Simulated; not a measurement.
Task: the levels without and with spin-orbit coupling of LiAu, space group R-3m, with the program through its Python package. Give the script and its output. Settings (first run): LDA, PAW, the default cutoff (420 eV here), 5×5×5 k-points, Fermi-Dirac smearing of 0.1 eV.

```
CELL_PARAMETERS angstrom
1.47779 0.85321 4.26473
-1.47779 0.85321 4.26473
0.00000 -1.70641 4.26473
ATOMIC_POSITIONS crystal
Li 0.50000 0.50000 0.50000
Au 0.00000 0.00000 0.00000
```

`soc.py`
```python
from dataclasses import dataclass

import dft as az
from ase import Atoms


@dataclass(frozen=True)
class RunConfig:
    xc: str = "lda"
    kgrid: tuple[int, ...] = (5, 5, 5)
    filling: str = "fermi_dirac"
    width_ev: float = 0.1
    tolerance: float = 1e-07


opts = RunConfig()

atoms = Atoms(
    ["Li", "Au"],
    scaled_positions=[
        (0.5, 0.5, 0.5),
        (0.0, 0.0, 0.0),
    ],
    cell=[
        (1.47779, 0.85321, 4.26473),
        (-1.47779, 0.85321, 4.26473),
        (0.0, -1.70641, 4.26473),
    ],
    pbc=True,
)
system = az.Crystal.from_ase(atoms)

job = (
    system.calculation()
    .functional(opts.xc)
    .accuracy("medium")
    .kpoints(*opts.kgrid, center="monkhorst-pack")
    .occupations(opts.filling, width=opts.width_ev)
    .scf(tolerance=opts.tolerance)
    .band_table()
)
for label, variant in (("scalar-relativistic", job), ("spin-orbit", job.spin(soc=True))):
    rep = variant.run().report
    zero = rep["band_edges_ev"][0] if rep.get("band_edges_ev") else rep["fermi_energy_ev"]
    near = [round(e - zero, 3) for e in rep["eigenvalues_ev"][0] if abs(e - zero) < 2]
    print(label)
    print("  band edges (eV):", [round(e, 3) for e in rep.get("band_edges_ev") or []] or "none reported")
    print("  levels at k =", rep["kpoints_frac"][0], "within 2 eV of the zero:", near)
```

```console
$ python soc.py
DeckWarning: basis.ecutwfc = 420 eV, auto-derived from the records' recommended cutoffs: set by Li (normal level)
scalar-relativistic
  band edges (eV): none reported
  levels at k = [0.0, 0.0, 0.0] within 2 eV of the zero: [-0.061]
spin-orbit
  band edges (eV): none reported
  levels at k = [0.0, 0.0, 0.0] within 2 eV of the zero: [-0.141, -0.141]
```
(Warnings from the package without file and line, repeats left out.)

The settings weren't tested for convergence. For a metal this mesh is far too coarse, so the numbers only illustrate the procedure. The structure comes from a database of computed cells and needn't be a stable or known phase. Gaps and levels are Kohn-Sham values on a finite set of k-points. With spin-orbit coupling each level holds one electron and, with inversion or at time-reversal points, comes in pairs; a window in energy can cut a split set. The whole script took 4.5 s on 1 thread of Arm Neoverse V1, with other jobs on the host, peak memory 0.44 GiB.
